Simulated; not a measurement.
Runs of the program on CaGaSiH. Symmetry: P3m1, No. 156, trigonal system. The conventional cell has a = 4.091 Å, b = 4.091 Å, c = 4.763 Å, α = 90.00°, β = 90.00°, γ = 120.00°. Ga (site symmetry 3m) is surrounded by 1 H at 1.75 Å. Around Ca (site symmetry 3m) lie 3 H at 2.39 Å. Si (site symmetry 3m) is surrounded by 3 Ga at 2.43 Å. H (site symmetry 3m) has 1 Ga at 1.75 Å as nearest neighbours.

```tsv
level	cutoff (eV)	gap on the mesh (eV)	pressure (GPa)	largest force (eV/Å)
PBEsol	420	0.64	-2.3	0.05
PBE0	420	1.83	(d)	(c)
r2SCAN0	500	1.96	-1.3	0.16
LDA	420	0.63	-4.4	(a)
r2SCAN	500	0.91	-1.1	(b)
```

Alike in all rows: task projected density of states; potentials or basis built-in PAW; no spin polarisation; cell as given; k mesh 4 × 4 × 3; smearing fermi-dirac 0.05 eV; the mesh is coarse, so values aren't converged.

Q: Fill in the values left out.

A: (a) 0.06; (b) 0.11; (c) 0.08; (d) -0.6.

Caveats: all runs use coarse meshes; odd divisions of the mesh miss points on the zone boundary, where band edges often lie, so the gap on the mesh can be too wide; the PAW data sets come from PBE, with cores solved anew for the run's functional, which leaves a small shift of forces and pressure; the density of states is complete only up to the lowest level of the last band computed; the thresholds are loose for stress (some runs).

A k mesh can miss the band edges, and the runs leave out spin-orbit coupling on Ga.

Run times: 5 timed runs behind this (inputs of 4 atoms) needed 2.4 to 21 s of wall time each (median 5.4 s), on 2 threads of Arm Neoverse V2. Launch command: `dft run input.yaml --threads 2 --pin off --max-ram 5632MiB --backend cpu --events-out ev --progress --plain --runs-dir out`. The hosts were shared, so the times are rough. The program was a development build.
